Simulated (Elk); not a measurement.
ScF3:

```
Sc F
1.0
     4.01245    0.00000    0.00000
     0.00000    4.01245    0.00000
     0.00000    0.00000    4.01245
Sc F
1 3
Direct
  0.00000 0.00000 0.00000
  0.00000 0.00000 0.50000
  0.00000 0.50000 0.00000
  0.50000 0.00000 0.00000
```

Base run:

| Item | Value |
| --- | --- |
| Program | Elk 11.2.3 (patched build) |
| Functional | PBEsol |
| Potentials or basis | APW+lo |
| rgkmax | 8 |
| k mesh | 7 × 7 × 7 |
| Occupations | fermi-dirac, width 0.05 eV |
| Spin | no spin polarisation |

Its results: band gap on the k mesh 6.31 eV, indirect (least direct gap 6.82 eV).

Task: The run is repeated on the same cell with these changes: functional from PBEsol to TB-mBJ. What comes out?

Result: Band gap on the k mesh 7.49 eV, indirect (least direct gap 7.91 eV).

Caveats: this is a model potential without an energy functional, so only levels have meaning (some runs).

Wall times with 4 atoms in the input: PBEsol band structure, 30 s; TB-mBJ band structure, 69 s. They ran on 8 threads of Arm Neoverse V2. Launch command: `OMP_NUM_THREADS=8 elk`. Each time covers all that its run computed. The hosts were shared with other jobs.
